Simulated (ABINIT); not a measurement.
A run of ABINIT 10.8.3 (patched build) is set up as follows.

The input run.abi:

```
# Datasets: one volume each
ndtset 7
getwfk -1
scalecart1 3*0.9795861087
scalecart2 3*0.9864848297
scalecart3 3*0.9932883884
scalecart4 3*1.0000000000
scalecart5 3*1.0066227096
scalecart6 3*1.0131594038
scalecart7 3*1.0196128224

# Pseudopotentials
pp_dirpath "./"
pseudos "Co.GGA_PBE-JTH.xml, O.GGA_PBE-JTH.xml"

# Structure
acell 3*1.0
rprim
     0.0000000000     4.0279512346     4.0279512346
     4.0279512346     0.0000000000     4.0279512346
     4.0279512346     4.0279512346     0.0000000000
ntypat 2
znucl 27 8
natom 2
typat 1 2
xred
     0.0000000000     0.0000000000     0.0000000000
     0.5000000000     0.5000000000     0.5000000000

# Plane-wave basis
ecut 26.0
pawecutdg 48.0
pawxcdev 0

# k points
kptopt 1
ngkpt 9 9 9
nshiftk 1
shiftk 0.0 0.0 0.0

# Exchange and correlation
ixc -116133

# Bands and occupations
nband 16
occopt 3
tsmear 0.05 eV

# Spin
nsppol 2
spinat
     0.0000000000     0.0000000000     2.0000000000
     0.0000000000     0.0000000000     0.0000000000

# SCF cycle
nstep 100
tolvrs 1.0e-9

# Output
iomode 3
prtwf 1
prtden 0
prteig 0
prtebands 0
enunit 2
```

Potentials or basis: JTH PAW PBE v2.0.

Launch:

```bash
$ abinit run.abi > log 2>&1
```

Question: Predict the equilibrium volume.

Answer: 9.03 Å³/atom (rough: see the caveat).

Question: Estimate the bulk modulus.

Answer: 156 GPa (rough).

Energy against volume, from the lowest point:
```csv
volume (Å³/atom),energy (meV/atom)
9.103,0.00
9.297,3.35
9.490,10.72
9.684,21.75
9.878,36.32
10.071,54.31
10.265,75.67
```

Caveat: pressures at fixed basis lie under the slope of the energies; the fit is doubtful: noisy points or a state that changes with volume; the minimum lies near or beyond the end of the volumes run; the PAW data sets were made with another functional, which shifts forces and pressure a little.

Timing: the PBEsol equation of state behind this (2 atoms in its input) needed 6.9 min on one thread of Arm Neoverse V1. The host was shared, so the time is rough.
